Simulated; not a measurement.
Input deck for the program, then the block of the output on the nuclei.

The cell is a computed structure from the Materials Project (it need not be an observed phase), taken as it stands.

```yaml
crystal:
  lattice:
    - [5.9668801466, 0.0, 0.0]
    - [-2.9834400733, 5.1674697883, 0.0]
    - [0.0, 0.0, 9.553165]
  atoms:
    - { symbol: Ti, position: [0.8373105, 0.1626895, 0.743455] }
    - { symbol: Ti, position: [0.1626895, 0.325379, 0.243455] }
    - { symbol: Ti, position: [0.325379, 0.1626895, 0.743455] }
    - { symbol: Ti, position: [0.674621, 0.8373105, 0.243455] }
    - { symbol: Ti, position: [0.1626895, 0.8373105, 0.243455] }
    - { symbol: Ti, position: [0.8373105, 0.674621, 0.743455] }
    - { symbol: Zn, position: [0.3333333333, 0.6666666667, 0.528753] }
    - { symbol: Zn, position: [0.6666666667, 0.3333333333, 0.028753] }
    - { symbol: Zn, position: [0.3333333333, 0.6666666667, 0.917709] }
    - { symbol: Zn, position: [0.6666666667, 0.3333333333, 0.417709] }
    - { symbol: O, position: [0.162949995, 0.32589999, 0.64573] }
    - { symbol: O, position: [0.837050005, 0.162949995, 0.14573] }
    - { symbol: O, position: [0.32589999, 0.162949995, 0.14573] }
    - { symbol: O, position: [0.67410001, 0.837050005, 0.64573] }
    - { symbol: O, position: [0.162949995, 0.837050005, 0.64573] }
    - { symbol: O, position: [0.837050005, 0.67410001, 0.14573] }
    - { symbol: O, position: [0.481931995, 0.96386399, 0.365591] }
    - { symbol: O, position: [0.518068005, 0.481931995, 0.865591] }
    - { symbol: O, position: [0.96386399, 0.481931995, 0.865591] }
    - { symbol: O, position: [0.03613601, 0.518068005, 0.365591] }
    - { symbol: O, position: [0.0, 0.0, 0.849845] }
    - { symbol: O, position: [0.0, 0.0, 0.349845] }
    - { symbol: O, position: [0.6666666667, 0.3333333333, 0.632862] }
    - { symbol: O, position: [0.481931995, 0.518068005, 0.365591] }
    - { symbol: O, position: [0.518068005, 0.03613601, 0.865591] }
    - { symbol: O, position: [0.3333333333, 0.6666666667, 0.132862] }
kpoints:
  mp_grid: { grid: [5, 5, 3] }
scf:
  occupations: { method: fermi_dirac, width: 0.02 }
hamiltonian:
  xc: r2scan
  pseudopotentials: { kind: paw }
output:
  forces: true
  stress: true
  populations: true
  efg:
    quadrupole_moments_barn: { Ti: 0.247, Zn: 0.122, O: -0.02558 }
    contact_densities: true
```

```sh
dft run input.yaml --threads 1 --pin off --max-ram 2560MiB --backend cpu --events-out ev --progress --plain --runs-dir out
```

Of the output, the block on the nuclei alone is shown; the set-up, the SCF iterations, energies, forces and stress are cut. One atom of each set with nearly equal values is shown.

```
--- PAW observables at the nuclei: V_zz in 10²¹ V/m², potentials from the cell's mean, atoms counted from 1 ---
  atom   1  Ti V_zz =    +3.950654   η = 0.2474   by run symmetry: allowed   C_q = +23.5950 MHz
            electrostatic potential = -2525.120574 V   contact ρ = 56728.724137 e/Å³
  atom   7  Zn V_zz =    -1.430075   η = 0.0000   by run symmetry: allowed   C_q = -4.2186 MHz
            electrostatic potential = -3945.449730 V   contact ρ = 166424.910529 e/Å³
  atom   9  Zn V_zz =    +3.932796   η = 0.0000   by run symmetry: allowed   C_q = +11.6015 MHz
            electrostatic potential = -3945.172250 V   contact ρ = 166432.650054 e/Å³
  atom  11  O  V_zz =    +2.879008   η = 0.8464   by run symmetry: allowed   C_q = -1.7807 MHz
            electrostatic potential = -623.894202 V   contact ρ = 2152.890901 e/Å³
  atom  17  O  V_zz =    +3.047605   η = 0.3208   by run symmetry: allowed   C_q = -1.8850 MHz
            electrostatic potential = -623.943502 V   contact ρ = 2152.054192 e/Å³
  atom  21  O  V_zz =    -0.375413   η = 0.0000   by run symmetry: allowed   C_q = +0.2322 MHz
            electrostatic potential = -623.482039 V   contact ρ = 2153.388338 e/Å³
  atom  23  O  V_zz =    +1.991567   η = 0.0000   by run symmetry: allowed   C_q = -1.2318 MHz
            electrostatic potential = -623.228762 V   contact ρ = 2151.818348 e/Å³
```

Hardware: 1 thread of Arm Neoverse V1 (aarch64; 8 cores open to the job, memory cap 2.5 GiB, no GPU), a shared host with a load of 0.5 a core. Wall time 2.4 min, CPU time 2.4 min, peak memory 1.3 GiB.

At this cell the r2SCAN pressure is -7 GPa, so with r2SCAN the cell would shrink if it were relaxed. The entry's cell may itself be off. The largest force is 0.5 eV/Å, so the atoms aren't at the calculated equilibrium and relaxing them would move these values. With these PAW files V_zz is typically within 2 to 3 % of all-electron values, but misses above 10 % occur on Zn.
